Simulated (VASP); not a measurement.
Input of a VASP 6.6.1 run:

Contents of run.py:

```python
from ase.calculators.vasp import Vasp
from ase.dft.dos import DOS
from ase.io import read

atoms = read('POSCAR')
calc = Vasp(
    directory='calc',
    xc='optb88-vdw',
    pp='PBE',
    setups='recommended',
    prec='Accurate',
    encut=520,
    ediff=1e-06,
    ismear=1,
    sigma=0.2,
    lreal=False,
    lasph=True,
    nelm=60,
    algo='Normal',
    isif=2,
    lwave=False,
    lcharg=False,
    lorbit=10,
    lsorbit=True,
    gga_compat=False,
    lmaxmix=4,
    kpts=[8, 8, 8],
    gamma=True,
    nbands=45,
)
atoms.calc = calc

print('energy (eV):', atoms.get_potential_energy())
print('free energy (eV):', atoms.get_potential_energy(force_consistent=True))
print('forces (eV/A):')
print(atoms.get_forces())
print('stress (eV/A^3, Voigt):', atoms.get_stress())
print('Fermi level (eV):', calc.get_fermi_level())
dos = DOS(calc, width=0.2, window=(-10, 10), npts=301)
print('E - E_F (eV), DOS (1/eV)')
for e, g in zip(dos.get_energies(), dos.get_dos()):
    print(f'{e:8.3f} {g:10.4f}')
```

Contents of POSCAR:

```
TiPd2
1.0
   -1.6373980000      1.6373980000      4.3882330000
    1.6373980000     -1.6373980000      4.3882330000
    1.6373980000      1.6373980000     -4.3882330000
Pd Ti
2 1
Direct
    0.3431350000      0.3431350000      0.0000000000
    0.6568650000      0.6568650000      0.0000000000
    0.0000000000      0.0000000000      0.0000000000
```

Potentials or basis: VASP PAW PBE potentials, release 64 (Pd, Ti_sv).

Command:

```sh
$ python run.py
```

(1) Estimate the pressure.

(2) Predict the largest force.

## Answers

(1) -2.2 GPa.

(2) 0.064 eV/Å.

Caveat: the PAW data sets were made with another functional, which shifts forces and pressure a little.

Time and hardware: the VASP run behind this (3 atoms in its input) took 19 min of wall time on one MPI rank of Intel Xeon 6975P-C (Granite Rapids). The host was shared with other jobs.
